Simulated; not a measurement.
# LuPd3 under compression and expansion

```xyz
4
Lattice="4.0290 0.0000 0.0000 0.0000 4.0290 0.0000 0.0000 0.0000 4.0290" Properties=species:S:1:pos:R:3 pbc="T T T"
Lu    0.0000    0.0000    0.0000
Pd    0.0000    2.0145    2.0145
Pd    2.0145    0.0000    2.0145
Pd    2.0145    2.0145    0.0000
```

The cell comes from COD entry 1523562, which wasn't checked; take it as a given geometry.

Spin polarisation is left out, and whether a magnetic state lies lower isn't shown here.

No spin–orbit coupling, which matters for the heavy atoms here.

Methods: DFT, LDA, all-electron LAPW, scalar-relativistic; DFT, LDA, PAW with the program's default frozen-core files, scalar-relativistic.

For LAPW: a Γ-centred 10×10×10 k mesh, Fermi–Dirac smearing of 0.05 eV, basis error target 1 meV/atom, no spin polarisation. PAW takes a cutoff of 420 eV at this cell (files made with PBE, cores remade for this functional). The runs share mesh, smearing and spin set-up. Plane-wave (PAW) pressures include the program's estimate of the Pulay term.

The cell above is scaled evenly, with fractional coordinates and shape held.

```
V/V(cell)  V (Å³/atom)  P, LAPW (GPa)  P, PAW (GPa)
   0.9400       15.369           3.90          3.89
   0.9600       15.697           0.02          0.01
   0.9800       16.024          -3.41         -3.41
   0.9900       16.187              ?             ?
   1.0000       16.351          -6.44         -6.43
   1.0100       16.514          -7.82         -7.81
   1.0200       16.678          -9.11         -9.10
   1.0400       17.005         -11.47        -11.46
   1.0600       17.332         -13.55        -13.54
```

Fill in the row V/V(cell) = 0.9900.

P, LAPW (GPa) = -4.97, P, PAW (GPa) = -4.97.

What do Birch–Murnaghan fits to the pressures give?

LAPW: V0 = 15.70 Å³/atom, B0 = 175 GPa, B0′ = 5.0; PAW: V0 = 15.70 Å³/atom, B0 = 175 GPa, B0′ = 5.0.

PAW's V0 lies 0.00 % from the all-electron value and its B0 -0.1 %. Symmetry fixes shape and coordinates here, so this is the relaxed modulus.

Time and hardware: 18 timed runs behind this (inputs of 4 atoms) took 12 s to 3.1 min of wall time each (median 78 s), on one thread of AMD EPYC 7R43 (Zen 3) or Arm Neoverse V1. Launch command: `dft run input.yaml --threads 1 --pin off --max-ram 4096MiB --backend cpu --events-out ev --progress --plain --runs-dir out`. The hosts were shared with other jobs. The program was a development build.
